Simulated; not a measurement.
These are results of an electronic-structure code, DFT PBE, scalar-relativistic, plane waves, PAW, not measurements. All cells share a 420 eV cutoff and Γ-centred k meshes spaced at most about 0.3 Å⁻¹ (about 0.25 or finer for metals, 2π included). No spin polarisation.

Temperature and zero-point effects are left out.

Compare these two cells of PtI4, each relaxed at this level.

A.

```yaml
crystal:
  lattice:
    - [0.00000, 5.56037, 5.56037]
    - [5.56037, 0.00000, 5.56037]
    - [5.56037, 5.56037, 0.00000]
  atoms:
    - { symbol: Pt, position: [0.00000, 0.00000, 0.00000] }
    - { symbol: I, position: [0.13398, 0.13398, 0.13398] }
    - { symbol: I, position: [0.59805, 0.13398, 0.13398] }
    - { symbol: I, position: [0.13398, 0.13398, 0.59805] }
    - { symbol: I, position: [0.13398, 0.59805, 0.13398] }
```

B.

```yaml
crystal:
  lattice:
    - [7.83276, 0.00000, 0.00000]
    - [0.00000, 7.83276, 0.00000]
    - [0.00000, 0.00000, 6.58562]
  atoms:
    - { symbol: Pt, position: [0.50000, 0.50000, 0.50000] }
    - { symbol: Pt, position: [0.00000, 0.00000, 0.00000] }
    - { symbol: I, position: [0.81570, 0.28130, 0.00000] }
    - { symbol: I, position: [0.78130, 0.31570, 0.50000] }
    - { symbol: I, position: [0.21870, 0.68430, 0.50000] }
    - { symbol: I, position: [0.71870, 0.81570, 0.00000] }
    - { symbol: I, position: [0.31570, 0.21870, 0.50000] }
    - { symbol: I, position: [0.68430, 0.78130, 0.50000] }
    - { symbol: I, position: [0.18430, 0.71870, 0.00000] }
    - { symbol: I, position: [0.28130, 0.18430, 0.00000] }
```

Question: Which would you expect to be lower, and how large is the difference?

Answer: B is lower, by 153 meV/atom. A has space group F-43m (No. 216), 68.8 Å³/atom and no gap on its mesh; B has space group P4/mnc (No. 128), 40.4 Å³/atom and no gap. In A, Pt is surrounded by 4 I at 2.58 Å; I is surrounded by 1 Pt at 2.58 Å. In B, Pt is surrounded by 4 I at 2.63 Å; I has 1 Pt at 2.63 Å. Both come from invented guesses. The lowest form computed isn't among them: it has space group Pbca (No. 61), 40.4 Å³/atom, is reached from a Materials Project cell and lies 112 meV/atom below the best shown.

No dispersion correction is applied, so the spacing and binding between layers, chains or molecules are poorly described (F-43m), and this can change margins and order among such cells. These runs have no spin–orbit coupling, which can matter for I and Pt. Cells relaxed within their symmetry can be saddle points. Some structure types and database cells were kept out of the candidates from the start, so a known form may be missing.
